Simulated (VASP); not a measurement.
InPt in VASP: the effect of strain

InPt:

```xyz
2
Lattice="1.5824 0.9136 4.1555 -1.5824 0.9136 4.1555 0.0000 -1.8272 4.1555" Properties=species:S:1:pos:R:3 pbc="T T T"
Pt    0.0000    0.0000    0.0000
In    0.0000    0.0000    6.2332
```

The cell comes from a database or a generator and needn't be the stable form of this composition.

The cell isn't the ideal one: strain = -0.04.

Alike in all runs:

```yaml
Program: VASP 6.6.1
Task: relaxation of the atoms
Functional: PBE
Potentials_or_basis: VASP PAW PBE potentials, release 64 (Pt, In_d)
Cutoff: 520 eV
k_mesh: 10 × 10 × 10
Occupations: fermi-dirac, width 0.05 eV
Spin: no spin polarisation
Strain_kind: uniaxial_z
Further_INCAR_settings: ALGO = Fast; EDIFF = 1e-06; IBRION = 2; EDIFFG = -0.01; NSW = 60
```

Each run relaxes the cell or the atoms first.

| strain | pressure (GPa) |
| --- | --- |
| -0.04 | 7.1 |
| -0.02 | ? |
| -0.01 | 1.2 |
| 0 | -0.4 |
| 0.01 | -1.9 |
| 0.02 | -3.3 |
| 0.04 | -5.7 |

Problem. What does the run with strain -0.02 give?

Solution. Pressure 3.1 GPa.

Worked out: A parabola through the other rows of the pressure, of slope -187 GPa per unit of strain there, gives 3.1 GPa, against the run's 3.1.

Caveats: the relaxation stopped at its first step, so nothing moved.

Run times: 7 timed runs behind this (PBE relaxation; inputs of 2 atoms) needed 2.4 to 3.5 min of wall time each (median 2.7 min), on one MPI rank of Intel Xeon Platinum 8175M (Skylake/Cascade Lake). Launch command: `mpirun -np 1 vasp_std > vasp.out`. The hosts were shared, so the times are rough.
